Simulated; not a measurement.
# RbLuS2, space group R-3m: a breakdown of dispersion, smearing and cutoff terms

Computed with the Python package of the program (0.2.0).

Script `terms_rblus2.py`:
```python
"""Dispersion, smearing and cutoff parts of the energy of RbLuS2."""

from dataclasses import dataclass

import dft as az


@dataclass(frozen=True)
class RunConfig:
    mesh: tuple[int, ...] = (3, 3, 3)
    sigma: float = 0.3
    tolerance: float = 1e-06
    n_empty: int = 2


opts = RunConfig()

crystal = (
    az.Lattice.from_parameters(3.991, 3.991, 22.838, alpha=90, beta=90, gamma=120)
    .space_group(166)
    .atom("Rb", (0.0, 0.0, 0.0))
    .atom("Lu", (2 / 3, 1 / 3, 5 / 6))
    .atom("S", (1 / 3, 2 / 3, 0.89696667))
    .primitive()
)

setup = (
    crystal.calculation()
    .kpoints(*opts.mesh)  # finer meshes matter most for metals
    .occupations(az.OccupationsMethod.METHFESSEL_PAXTON, width=opts.sigma)
    .mixing("msr1", preconditioner="resta")
    .scf(tolerance=opts.tolerance, extra_bands=opts.n_empty, lower_state_search="standard")
)
with_term = setup.functional("pbe", dispersion="d3bjatm").basis(340).cutoff_correction(490).run().report
without = setup.functional("pbe").basis(340).run().report
finer = setup.functional("pbe").basis(490).run().report
removed = az.free_energy_without(with_term, az.EnergyTerm.DISPERSION)
print(f"dispersion term            {with_term['components']['e_disp']:.5f} eV")
print(f"F less dispersion          {removed:.5f} eV, run without it {without['free_energy_ev']:.5f} eV")
print(f"F less smearing term       {az.free_energy_without(without, az.EnergyTerm.SMEARING):.5f} eV")
print(f"estimated gain to 490 eV   {with_term['cutoff_correction']['energy_ev']:.5f} eV, found {finer['free_energy_ev'] - without['free_energy_ev']:.5f} eV")
```

```console
$ python terms_rblus2.py
DeckWarning: basis.ecutwfc = 340 eV is below the records' recommended 420 eV, and the density's cutoff is lower with it unless basis.ecutrho_ratio is high enough to keep the records' density cutoff: compare with a run at a higher cutoff
dispersion term            -1.13219 eV
F less dispersion          -19811.08801 eV, run without it -19811.08801 eV
F less smearing term       -19811.08801 eV
estimated gain to 490 eV   -0.01183 eV, found -0.01188 eV
```
(Warnings from the package without file and line.)

Caveats:
- The settings weren't tested for convergence.
- The cutoff lies under the one recommended for these potentials in some of the runs.
- Energy and stress may still move on a finer k-point mesh.
- The starting cell is as deposited in a crystallographic database; the results hold for this polymorph, which needn't be the stable one.
- It ran for 5.2 s on 1 thread of AMD EPYC 7R43 64-Core Processor (Zen 3) (shared host), peak memory 0.43 GiB.

(Lines on the test bed's own set-up are left out of the output.)
